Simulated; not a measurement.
## Convergence notes, G0W0 on BAs (F-43m)

BAs (F-43m) from a database structure, relaxed with r2SCAN; one-shot G0W0 without spin-orbit coupling. Spin-unpolarised throughout; all numbers are computed.

```
B As
1.0
     0.00000    2.39187    2.39187
     2.39187    0.00000    2.39187
     2.39187    2.39187    0.00000
B As
1 1
Direct
  0.25000 0.25000 0.25000
  0.00000 0.00000 0.00000
```

Gaps are read over the mesh points alone. G0W0 here is at a finite number of bands, screening cutoff and k mesh, not at the basis limit.

| start | potentials | frequency model | mesh | empty bands | screening cutoff (eV) | Kohn-Sham gap (eV) | G0W0 gap (eV) |
| --- | --- | --- | --- | --- | --- | --- | --- |
| PBE | PAW | contour deformation | 6×6×6 | 81 | 120 | 1.28 | 1.87 |
| PBE | PAW | contour deformation | 6×6×6 | 202 | 220 | 1.28 | 1.95 |
| PBE | PAW | contour deformation | 6×6×6 | 372 | 300 | 1.28 | 1.97 |
| HSE06 | PAW | contour deformation | 6×6×6 | 202 | 220 | 1.94 | 2.23 |
| r2SCAN | PAW | contour deformation | 6×6×6 | 202 | 220 | 1.47 | 2.07 |
| PBE0 | PAW | contour deformation | 6×6×6 | 202 | 220 | 2.61 | 2.36 |
| PBE | PAW | Godby-Needs pole | 6×6×6 | 202 | 220 | 1.28 | 1.92 |
| PBE | PAW | contour deformation | 10×10×10 | 44 | 80 | 1.19 | 1.66 |
| PBE | norm-conserving | contour deformation | 6×6×6 | 202 | 220 | 1.29 | 1.96 |

The quasiparticle gap on this mesh is 1.97 eV (Γ to Γ–X (0.67 of the way from Γ)), against 1.28 eV from PBE: +0.69 eV. Renormalisation factors Z lie between 0.76 and 0.81.

Raising bands and cutoff together moves the gap by +0.08 eV (120 to 220 eV), then +0.02 eV (220 to 300 eV); the last step is small, which bounds nothing strictly. Starting from HSE06 (1.94 eV against PBE's 1.28 eV) gives 2.23 eV, +0.28 eV from G0W0@PBE at the same screening cutoff. Starting from r2SCAN (1.47 eV against PBE's 1.28 eV) gives 2.07 eV, +0.12 eV from G0W0@PBE at the same screening cutoff. Starting from PBE0 (2.61 eV against PBE's 1.28 eV) gives 2.36 eV, +0.41 eV from G0W0@PBE at the same screening cutoff. The Godby-Needs plasmon pole differs from contour deformation by -0.03 eV. Norm-conserving potentials (wave cutoff 1143 eV against 420 eV) shift the quasiparticle gap by +0.01 eV and the PBE gap by +0.01 eV. r2SCAN runs take a wave cutoff of 500 eV.

Cost: 9 timed runs behind this (inputs of 2 atoms) needed 11 s to 10 min of wall time each (median 42 s), on one NVIDIA H100 GPU, with 4 threads of AMD EPYC 7R13 (Zen 3). The hosts were shared with other jobs. The program was a development build.
